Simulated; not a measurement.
# CuO (Tenorite) under changes of volume

One of the cells (10.135 Å³/atom); the others are scaled copies at fixed shape and fractional positions:

```xyz
4
Lattice="2.3418 -1.7113 0.0000 2.3418 1.7113 0.0000 -0.8500 0.0000 5.0579" Properties=species:S:1:pos:R:3 pbc="T T T"
Cu    0.7459   -0.8557    2.5289
Cu    1.1709    0.8557    0.0000
O     1.7043    0.2793    3.7934
O     2.1293   -0.2793    1.2645
```

| Quantity | Value |
| --- | --- |
| Program | unnamed code |
| Functional | PBE |
| Potentials or basis | built-in PAW |
| Cutoff | 420 eV (not typed: the program's choice for these potentials) |
| k mesh | 10 × 10 × 5 |
| Occupations | fermi-dirac, width 0.05 eV |
| Spin | no spin polarisation |

| volume (Å³/atom) | energy over the lowest point (meV/atom) | pressure (GPa) | largest force (eV/Å) |
| --- | --- | --- | --- |
| 9.527 | 51.17 | 19.1 | 0.050 |
| 9.730 | ? | ? | ? |
| 9.932 | 15.23 | 9.7 | 0.198 |
| 10.135 | 5.56 | 5.7 | 0.263 |
| 10.338 | 0.64 | 2.2 | 0.322 |
| 10.540 | 0.00 | -1.0 | 0.377 |
| 10.743 | 3.17 | -3.9 | 0.427 |

**Question.** What does the run at 9.730 Å³/atom give?

**Answer.** Energy over the lowest point 30.22 meV/atom; pressure 14.1 GPa; largest force 0.127 eV/Å.

Worked out: A Birch-Murnaghan fit of order 3 (a polynomial in V^(-2/3)) to the other rows has its minimum at 10.47 Å³/atom with B0 = V·E''(V) = 161 GPa and B' = 4.8 at fixed shape and positions, which overstates the stiffness. It gives 30.18 meV/atom at 9.730 Å³/atom, against the run's 30.22, and -dE/dV = 14.1 GPa, against 14.1.

Energies are extrapolated to zero smearing.

Caveats: the run has no spin polarisation.

Cost: 7 timed runs behind this (PBE single point; inputs of 4 atoms) needed 5.6 to 6.4 s of wall time each (median 6.2 s), on one thread of Intel Xeon at 2.3 GHz. Launch command: `dft run input.yaml --threads 1 --pin off --max-ram 3584MiB --backend cpu --events-out ev --progress --plain --runs-dir out`. The hosts were shared, so the times are rough. The program was a development build.
